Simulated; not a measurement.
TiCd

**What was measured.** A cell as deposited of tetragonal TiCd (space group P4/nmm), temperature not stated, from the Crystallography Open Database (1962), has a, c = 2.904, 8.954 Å and 18.88 Å³/atom.

Method: PBE, scalar-relativistic; no spin polarisation; PAW, 420 eV, Γ-centred 12×12×4 mesh, 0.05 eV Gaussian smearing. The datasets are the program's generated set soft_2.

Space group P4/nmm:1 (No. 129). a = 2.906 Å, b = 2.906 Å, c = 9.091 Å, α = 90.00°, β = 90.00°, γ = 90.00°
```
atom  site  symmetry       x       y       z
  Ti    2c       4mm  0.0000  0.5000  0.6077
  Cd    2c       4mm  0.0000  0.5000  0.1353
```

The chain of runs began from a cell as deposited in COD, expanded in volume.

The cell above was scaled in volume, and shape and atoms were relaxed at each volume within its symmetry. Energies are counted from the cell above.

The cell is relaxed to zero pressure at this level.

| V (Å³/atom) | ΔE (meV/atom) | P (GPa) |
| --- | --- | --- |
| 18.42 | 8.5 | 3.7 |
| 18.81 | 2.0 | 1.7 |
| 19.19 | 0.0 | 0.0 |
| 19.57 | 1.9 | -1.5 |
| 19.96 | 7.2 | -2.9 |

Problem. What do the points give for the equilibrium volume, the bulk modulus and its pressure derivative (third-order Birch–Murnaghan)?

Solution. V0 = 19.19 Å³/atom, B0 = 81 GPa, B0′ = 5.2.

B0·V0 = 81.0 GPa × 19.19 Å³ = 9.71 eV/atom sets the scale: near the minimum ΔE ≈ ½ B0 V0 x², with x = V/V0 − 1, and a pressure of 0.8 GPa squeezes the volume by about 1 %. At the ends of the curve: x = −4.0 % predicts 7.8 meV/atom and the run gives 8.5; x = +4.0 % predicts 7.8 meV/atom and the run gives 7.2. The lopsidedness is anharmonic: atoms resist being pushed together more than being pulled apart.

**Against experiment.** PBE gives 2.906, 9.091 Å and 19.19 Å³/atom, +1.7 % in volume (+0.5 % in length) from the database's cell. The axes miss by +0.1 %, +1.5 %. PBE usually overestimates volumes by a few per cent. The run is a metal.

Wall times with 4 atoms in the input, where recorded: PBE fixed-volume relaxation (4 runs), 21 to 24 s each; PBE single point, 36 s. They ran on 2 threads of Arm Neoverse V2. Launch command: `dft run input.yaml --threads 2 --pin off --max-ram 2662MiB --backend cpu --events-out ev --progress --plain --runs-dir out`. Each time covers all that its run computed. The hosts were shared, and the program was a development build.
